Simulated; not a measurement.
The system is TaS2.

```xyz
3
Lattice="3.3500 0.0000 0.0000 -1.6750 2.9012 0.0000 0.0000 0.0000 5.8600" Properties=species:S:1:pos:R:3 pbc="T T T"
Ta    0.0000    0.0000    0.0000
S     1.6750    0.9671    4.3950
S     0.0000    1.9341    1.4650
```

| Quantity | Value |
| --- | --- |
| Program | unnamed code |
| Task | relaxation of cell and atoms |
| Functional | revPBE0 |
| Potentials or basis | built-in PAW |
| Cutoff | 420 eV (not typed: the program's choice for these potentials) |
| k mesh | 5 × 5 × 3 |
| Occupations | fermi-dirac, width 0.05 eV |
| Spin | no spin polarisation |

At the start: volume 18.98 Å³/atom.

Q: Where does the relaxation end?

A: It ends after 16 steps and the volume is 26.18 Å³/atom (+37.9 %); space group P-3m1 (No. 164, to 0.05 Å).

The path:
```
step  energy change (eV)  largest force (eV/Å)  volume (Å³)
   1              0.0000                0.8970        56.95
   2             -0.1012                0.4032        61.77
   3             -0.1312                0.2148        65.09
   4             -0.1483                0.1671        66.02
   5             -0.1550                0.0658        67.70
   6             -0.1581                0.0507        69.98
   7             -0.1583                0.0013        70.39
   8             -0.1583                0.0016        70.50
   9             -0.1695                0.0016        70.50
  10             -0.1731                0.0274        72.81
  11             -0.1749                0.0626        75.56
  12             -0.1753                0.0072        77.10
  13             -0.1752                0.0078        78.18
  14             -0.1750                0.0115        78.69
  15             -0.1751                0.0077        78.55
  16             -0.1779                0.0086        78.55
```

Final structure:
```yaml
crystal:
  lattice:
    - [3.38973, 0.00000, 0.00000]
    - [-1.69487, 2.93560, 0.00000]
    - [0.00000, 0.00000, 7.89351]
  atoms:
    - { symbol: Ta, position: [0.00000, 0.00000, 0.00000] }
    - { symbol: S, position: [0.66667, 0.33333, 0.80895] }
    - { symbol: S, position: [0.33333, 0.66667, 0.19105] }
```

Caveat: the k mesh is coarse (spacing up to 0.43 Å⁻¹), so the values aren't converged; the volume moved by over 15 %; the plane-wave basis is chosen anew once the cell has moved, so the energies of steps on either side of that aren't comparable; the volume moved by +38 % from the deposited cell, more than functionals usually miss; the PAW data sets come from PBE, with cores solved anew for the run's functional, which leaves a small shift of forces and pressure.

The revPBE0 cell relaxation behind this (3 atoms in its input) took 4.3 min of wall time on 2 threads of Arm Neoverse V1, with a peak memory of 1.1 GiB. Launch command: `dft run input.yaml --threads 2 --pin off --max-ram 5632MiB --backend cpu --events-out ev --progress --plain --runs-dir out`. The host was shared, and the program was a development build.
